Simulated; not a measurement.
# TaRu: a line through an energy map

One line of a two-coordinate grid on TaRu (Pm-3m, No. 221; 2 atoms in the cell): engineering shear strain yz is varied, at engineering shear strain xz = −22.0 %.

Program: an electronic-structure code. Level of theory: DFT PBE, scalar-relativistic, plane waves, PAW. These are calculated values, not measurements.

1 further run of the same task is left out (set aside as unsound or not needed).

### 1 The structure to begin with

The structure is cubic, space group Pm-3m (No. 221). The conventional cell has a = 3.174 Å, b = 3.174 Å, c = 3.174 Å, α = 90.00°, β = 90.00°, γ = 90.00°. Ta (site symmetry m-3m) is surrounded by 8 Ru at 2.75 Å. Ru (site symmetry m-3m) has 8 Ta at 2.75 Å as nearest neighbours.

Structure file:

```
Ta Ru
1.0
     3.17367    0.00000    0.00000
     0.00000    3.17367    0.00000
     0.00000    0.00000    3.17367
Ta Ru
1 1
Cartesian
  1.5868 1.5868 1.5868
  0.0000 0.0000 0.0000
```

This cell was relaxed beforehand with the same method: volume 15.98 Å³/atom, gap on the mesh none (metal).

### 2 What is varied

The energy is mapped over two homogeneous strains (x along [1 0 0], y along [0 1 0], z along [0 0 1] of the conventional cell).

- engineering shear strain xz: 9 values from −22.0 to 22.0 %
- engineering shear strain yz: 9 values from −22.0 to 22.0 %

Nothing else is relaxed (symmetry fixes all fractional coordinates). Energies count from the relaxed crystal. Points are written as (first, second).

### 3 Grid point (−22.0 %, −22.0 %)

The input, input.yaml:

```yaml
crystal:
  lattice:
    - [3.1736664295, 0.0, -0.3491033072]
    - [0.0, 3.1736664295, -0.3491033072]
    - [-0.3491033072, -0.3491033072, 3.1736664295]
  atoms:
    - { symbol: Ta, position: [0.5, 0.5, 0.5] }
    - { symbol: Ru, position: [0.0, 0.0, 0.0] }
basis:
  ecutwfc: 420
kpoints:
  mp_grid: { grid: [14, 14, 14] }
hamiltonian:
  xc: pbe
scf:
  occupations: { method: gaussian, width: 0.15 }
output:
  forces: true
  stress: true
  eigenvalues: true
```

Command:

```bash
$ dft run input.yaml --threads 1 --pin off --max-ram 2048MiB --backend cpu --events-out ev --progress --plain --runs-dir out
```

What it wrote (excerpt; [...] marks lines left out):

```text
Warning: RAYON_NUM_THREADS=1 ignored (pool sized by the plan → 1); use --threads N
[...]
Pseudopotentials: kind: paw
Pseudopotential: Ta, paw, valence charge 13, recommended cutoff 420 eV (normal), Ta.paw
Pseudopotential: Ru, paw, valence charge 16, recommended cutoff 420 eV (normal), Ru.paw
Functional definition: PBE
[...]
Crystal: 2 atoms, lattice volume = 31.192 Å³
Basis set: ecut = 420 eV, 611 PW (Γ), exchange–correlation on 48×48×48 points (8 copies of the dense FFT grid, shifted against one another)
Bands: 19, of which v1, the nominal top of the filled ones, is band 15 counted from 1 (14 counted from 0)
Symmetry: 4 space group operations
Space group: C2/m (ITA 12), of the structure as read, at distance tolerance 3.1e-5 Å
k-points: 744 of 2744
[...]
SCF iter   1: F=—  HF=-15810.473594 eV  |F-HF|=—  |Δ(HF+E_count)|=         —  Δρ=8.65e-3  dr2=9.44e-3  ethr=1.77e-3  ⟨swp⟩=5.1  Hψ=58951  notcnv=0
[...]
SCF iter   6: F=-15810.471357 eV  HF=-15810.471357 eV  |F-HF|=3.31e-9  |Δ(HF+E_count)|=   2.00e-9  Δρ=7.01e-6  dr2=1.18e-8  ethr=3.45e-10  ⟨swp⟩=4.6  Hψ=51037  notcnv=0
[...]
SCF converged after 6 iterations
Free energy (F): -15810.471357 eV
[...]
E sigma→0 (E₀):  -15810.459038 eV
Entropy (-TS):   -0.024638 eV (-12.319 meV/atom)
Fermi energy:    21.918244 eV
[...]
--- Forces (eV/Å), atoms counted from 1 ---
  atom   1  Ta     0.00000000    -0.00000000     0.00000000
  atom   2  Ru     0.00000000     0.00000000     0.00000000
[...]
--- Stress (GPa, compression-positive) ---
       25.748227      17.099567      25.421073
       17.099567      25.748227      25.421073
       25.421071      25.421071      14.231668
  P = ⅓ Tr σ = 21.9094 GPa (219.094 kbar)
--- Band table (eV; the first three rows and the last of 744) ---
  k-point 0: bands = ["-51.1225", "-46.5646", "-21.5870", "-21.0286", "-20.9912", "-12.9804", "-12.9333", "-12.9191", "13.1757", "15.5394", "16.0433", "17.1118", "18.6621", "20.5421", "23.2589", "24.4790", "25.0793", "26.3384", "28.3812"]
[...]
```

Run time: 16 s. Hardware: 1 thread of Arm Neoverse V2, shared host; peak memory 0.6 GiB.

Energy on the map's scale: 516 meV/atom.

### 4 The run at (−22.0 %, −16.5 %)

Edit input.yaml of step 3 so:

```diff
@@ -3,4 +3,4 @@
     - [3.1736664295, 0.0, -0.3491033072]
-    - [0.0, 3.1736664295, -0.3491033072]
-    - [-0.3491033072, -0.3491033072, 3.1736664295]
+    - [0.0, 3.1736664295, -0.2618274804]
+    - [-0.3491033072, -0.2618274804, 3.1736664295]
   atoms:
```

Command:

```bash
$ dft run input.yaml --threads 1 --pin off --max-ram 2048MiB --backend cpu --events-out ev --progress --plain --runs-dir out
```

What it wrote (excerpt; [...] marks lines left out):

```text
Warning: RAYON_NUM_THREADS=1 ignored (pool sized by the plan → 1); use --threads N
[...]
[... 4 set-up lines as earlier in the session ...]
[...]
Crystal: 2 atoms, lattice volume = 31.361 Å³
Basis set: ecut = 420 eV, 613 PW (Γ), exchange–correlation on 48×48×48 points (8 copies of the dense FFT grid, shifted against one another)
Bands: 19, of which v1, the nominal top of the filled ones, is band 15 counted from 1 (14 counted from 0)
Symmetry: 2 space group operations
Space group: P-1 (ITA 2), of the structure as read, at distance tolerance 3.2e-5 Å
k-points: 1376 of 2744
[...]
SCF iter   1: F=—  HF=-15810.741518 eV  |F-HF|=—  |Δ(HF+E_count)|=         —  Δρ=7.35e-3  dr2=7.28e-3  ethr=1.77e-3  ⟨swp⟩=5.0  Hψ=107333  notcnv=0
[...]
SCF iter   6: F=-15810.740220 eV  HF=-15810.740220 eV  |F-HF|=3.47e-9  |Δ(HF+E_count)|=   4.61e-9  Δρ=6.74e-6  dr2=1.08e-8  ethr=3.45e-10  ⟨swp⟩=4.4  Hψ=86671  notcnv=0
[...]
SCF converged after 6 iterations
Free energy (F): -15810.740220 eV
[...]
E sigma→0 (E₀):  -15810.726449 eV
Entropy (-TS):   -0.027543 eV (-13.771 meV/atom)
Fermi energy:    21.801698 eV
[...]
--- Forces (eV/Å), atoms counted from 1 ---
  atom   1  Ta     0.00000000     0.00000000     0.00000000
  atom   2  Ru     0.00000000     0.00000000     0.00000000
[...]
--- Stress (GPa, compression-positive) ---
       17.661834      12.560001      23.422599
       12.560002      21.069224      18.580202
       23.422597      18.580200      11.391445
  P = ⅓ Tr σ = 16.7075 GPa (167.075 kbar)
--- Band table (eV; the first three rows and the last of 1376) ---
  k-point 0: bands = ["-51.2583", "-46.7090", "-21.6216", "-21.1870", "-21.1309", "-13.1291", "-13.0756", "-13.0567", "13.0387", "15.5125", "15.9645", "17.3161", "18.6818", "20.4574", "23.2199", "24.0639", "24.7610", "26.0666", "28.0100"]
[...]
```

It took 29 s on 1 thread of Arm Neoverse V2, shared host; peak memory 0.87 GiB.

On the map this point reads 381 meV/atom.

### 5 The run at (−22.0 %, −11.0 %)

Edit input.yaml of step 4 so:

```diff
@@ -3,4 +3,4 @@
     - [3.1736664295, 0.0, -0.3491033072]
-    - [0.0, 3.1736664295, -0.2618274804]
-    - [-0.3491033072, -0.2618274804, 3.1736664295]
+    - [0.0, 3.1736664295, -0.1745516536]
+    - [-0.3491033072, -0.1745516536, 3.1736664295]
   atoms:
```

Command:

```bash
$ dft run input.yaml --threads 1 --pin off --max-ram 2048MiB --backend cpu --events-out ev --progress --plain --runs-dir out
```

What it wrote (excerpt; [...] marks lines left out):

```text
Warning: RAYON_NUM_THREADS=1 ignored (pool sized by the plan → 1); use --threads N
[...]
[... 4 set-up lines as earlier in the session ...]
[...]
Crystal: 2 atoms, lattice volume = 31.482 Å³
Basis set: ecut = 420 eV, 617 PW (Γ), exchange–correlation on 48×48×48 points (8 copies of the dense FFT grid, shifted against one another)
Bands: 19, of which v1, the nominal top of the filled ones, is band 15 counted from 1 (14 counted from 0)
[... 2 set-up lines as earlier in the session ...]
k-points: 1376 of 2744
[...]
SCF iter   1: F=—  HF=-15810.927748 eV  |F-HF|=—  |Δ(HF+E_count)|=         —  Δρ=6.19e-3  dr2=6.35e-3  ethr=1.77e-3  ⟨swp⟩=5.0  Hψ=106604  notcnv=0
[...]
SCF iter   6: F=-15810.926811 eV  HF=-15810.926811 eV  |F-HF|=4.58e-9  |Δ(HF+E_count)|=   1.11e-8  Δρ=6.83e-6  dr2=1.17e-8  ethr=3.45e-10  ⟨swp⟩=4.4  Hψ=89792  notcnv=0
[...]
SCF converged after 6 iterations
Free energy (F): -15810.926811 eV
[...]
E sigma→0 (E₀):  -15810.912215 eV
Entropy (-TS):   -0.029191 eV (-14.595 meV/atom)
Fermi energy:    21.721633 eV
[...]
--- Forces (eV/Å), atoms counted from 1 ---
  atom   1  Ta     0.00000000     0.00000000     0.00000000
  atom   2  Ru     0.00000000     0.00000000     0.00000000
[...]
--- Stress (GPa, compression-positive) ---
       12.535817       8.327609      21.962459
        8.327610      17.074637      12.304816
       21.962458      12.304815       9.745291
  P = ⅓ Tr σ = 13.1186 GPa (131.186 kbar)
--- Band table (eV; the first three rows and the last of 1376) ---
  k-point 0: bands = ["-51.3574", "-46.8098", "-21.6333", "-21.3186", "-21.2314", "-13.2277", "-13.1754", "-13.1552", "12.9410", "15.4580", "15.9446", "17.5150", "18.6530", "20.4179", "23.1451", "23.7720", "24.5975", "25.7845", "27.8108"]
[...]
```

Wall time 30 s (1 thread of Arm Neoverse V2, shared host); peak memory 0.85 GiB.

On the map this point reads 288 meV/atom.

### 6 Grid point (−22.0 %, −5.5 %)

Edit input.yaml of step 5 so:

```diff
@@ -3,4 +3,4 @@
     - [3.1736664295, 0.0, -0.3491033072]
-    - [0.0, 3.1736664295, -0.1745516536]
-    - [-0.3491033072, -0.1745516536, 3.1736664295]
+    - [0.0, 3.1736664295, -0.0872758268]
+    - [-0.3491033072, -0.0872758268, 3.1736664295]
   atoms:
```

Command:

```bash
$ dft run input.yaml --threads 1 --pin off --max-ram 2048MiB --backend cpu --events-out ev --progress --plain --runs-dir out
```

What it wrote (excerpt; [...] marks lines left out):

```text
Warning: RAYON_NUM_THREADS=1 ignored (pool sized by the plan → 1); use --threads N
[...]
[... 4 set-up lines as earlier in the session ...]
[...]
Crystal: 2 atoms, lattice volume = 31.555 Å³
Basis set: ecut = 420 eV, 623 PW (Γ), exchange–correlation on 48×48×48 points (8 copies of the dense FFT grid, shifted against one another)
Bands: 19, of which v1, the nominal top of the filled ones, is band 15 counted from 1 (14 counted from 0)
[... 2 set-up lines as earlier in the session ...]
k-points: 1376 of 2744
[...]
SCF iter   1: F=—  HF=-15811.038600 eV  |F-HF|=—  |Δ(HF+E_count)|=         —  Δρ=5.68e-3  dr2=6.35e-3  ethr=1.77e-3  ⟨swp⟩=5.0  Hψ=106189  notcnv=0
[...]
SCF iter   6: F=-15811.037743 eV  HF=-15811.037743 eV  |F-HF|=9.10e-9  |Δ(HF+E_count)|=   4.44e-8  Δρ=8.62e-6  dr2=1.31e-8  ethr=3.45e-10  ⟨swp⟩=4.4  Hψ=94739  notcnv=0
[...]
SCF converged after 6 iterations
Free energy (F): -15811.037743 eV
[...]
E sigma→0 (E₀):  -15811.022950 eV
Entropy (-TS):   -0.029585 eV (-14.792 meV/atom)
Fermi energy:    21.672656 eV
[...]
--- Forces (eV/Å), atoms counted from 1 ---
  atom   1  Ta     0.00000000     0.00000000     0.00000000
  atom   2  Ru     0.00000000     0.00000000     0.00000000
[...]
--- Stress (GPa, compression-positive) ---
        9.607066       4.141779      21.101749
        4.141780      14.383720       6.196499
       21.101749       6.196500       8.915553
  P = ⅓ Tr σ = 10.9688 GPa (109.688 kbar)
--- Band table (eV; the first three rows and the last of 1376) ---
  k-point 0: bands = ["-51.4183", "-46.8666", "-21.6262", "-21.4164", "-21.2914", "-13.2809", "-13.2290", "-13.2152", "12.8825", "15.4123", "15.9462", "17.6747", "18.5952", "20.4124", "23.0344", "23.6378", "24.5543", "25.5513", "27.7254"]
[...]
```

It took 30 s on 1 thread of Arm Neoverse V2, shared host; peak memory 0.87 GiB.

That is 233 meV/atom from the zero.

### 7 The run at (−22.0 %, 0.0 %)

Edit input.yaml of step 6 so:

```diff
@@ -3,4 +3,4 @@
     - [3.1736664295, 0.0, -0.3491033072]
-    - [0.0, 3.1736664295, -0.0872758268]
-    - [-0.3491033072, -0.0872758268, 3.1736664295]
+    - [0.0, 3.1736664295, 0.0]
+    - [-0.3491033072, 0.0, 3.1736664295]
   atoms:
```

Command:

```bash
$ dft run input.yaml --threads 1 --pin off --max-ram 2048MiB --backend cpu --events-out ev --progress --plain --runs-dir out
```

What it wrote (excerpt; [...] marks lines left out):

```text
Warning: RAYON_NUM_THREADS=1 ignored (pool sized by the plan → 1); use --threads N
[...]
[... 4 set-up lines as earlier in the session ...]
[...]
Crystal: 2 atoms, lattice volume = 31.579 Å³
Basis set: ecut = 420 eV, 617 PW (Γ), exchange–correlation on 48×48×48 points (8 copies of the dense FFT grid, shifted against one another)
Bands: 19, of which v1, the nominal top of the filled ones, is band 15 counted from 1 (14 counted from 0)
Symmetry: 8 space group operations
Space group: Cmmm (ITA 65), of the structure as read, at distance tolerance 3.2e-5 Å
k-points: 456 of 2744
[...]
SCF iter   1: F=—  HF=-15811.075700 eV  |F-HF|=—  |Δ(HF+E_count)|=         —  Δρ=5.63e-3  dr2=6.67e-3  ethr=1.77e-3  ⟨swp⟩=5.0  Hψ=35270  notcnv=0
[...]
SCF converged after 6 iterations
Free energy (F): -15811.074787 eV
[...]
E sigma→0 (E₀):  -15811.060064 eV
Entropy (-TS):   -0.029445 eV (-14.723 meV/atom)
Fermi energy:    21.655414 eV
[...]
--- Forces (eV/Å), atoms counted from 1 ---
  atom   1  Ta     0.00000000     0.00000000    -0.00000000
  atom   2  Ru     0.00000000     0.00000000    -0.00000000
[...]
--- Stress (GPa, compression-positive) ---
        8.646608      -0.000000      20.780839
       -0.000000      13.432671      -0.000000
       20.780839      -0.000000       8.646608
  P = ⅓ Tr σ = 10.2420 GPa (102.420 kbar)
--- Band table (eV; the first three rows and the last of 456) ---
  k-point 0: bands = ["-51.4396", "-46.8841", "-21.6176", "-21.4574", "-21.3119", "-13.2978", "-13.2426", "-13.2363", "12.8631", "15.3953", "15.9482", "17.7398", "18.5628", "20.4149", "22.9805", "23.6036", "24.5582", "25.4556", "27.7031"]
[...]
```

Wall time 13 s (1 thread of Arm Neoverse V2, shared host); peak memory 0.49 GiB.

Energy on the map's scale: 214 meV/atom.

### 8 Results

| engineering shear strain yz (%) | step | energy (meV/atom) | slope (meV/atom per %) | pressure (GPa) |
| --- | --- | --- | --- | --- |
| −22.0 | 3 | 516 | −28.5 | 21.9 |
| −16.5 | 4 | 381 | −20.6 | 16.7 |
| −11.0 | 5 | 288 | −13.5 | 13.1 |
| −5.5 | 6 | 233 | −6.7 | 11.0 |
| 0.0 | 7 | 214 | 0.0 | 10.2 |
| 5.5 | – | 233 | 6.7 | 11.0 |
| 11.0 | – | 288 | 13.5 | 13.1 |
| 16.5 | – | 381 | 20.6 | 16.7 |
| 22.0 | – | 516 | 28.5 | 21.9 |

Energies count from the relaxed crystal. Rows without a step come from runs not printed here or follow by symmetry. Slopes come from the forces (and the stress, where the cell changes), not from differences of energies.

**Reading.** Along the line the energy is lowest at 0.0 %, 214 meV/atom from the zero. Energies and slopes round the minimum, fitted together, put the minimum at 0.00 %, with a curvature of about 1.2 meV/atom per %². Divided by the reference volume, that is a stiffness of about 120 GPa for this pattern of strain. The highest point computed, at −22.0 %, lies 302 meV/atom above the lowest. This is one cut through a surface in two coordinates; the map's lowest point lies off it. Spin-orbit coupling is left out for Ta.
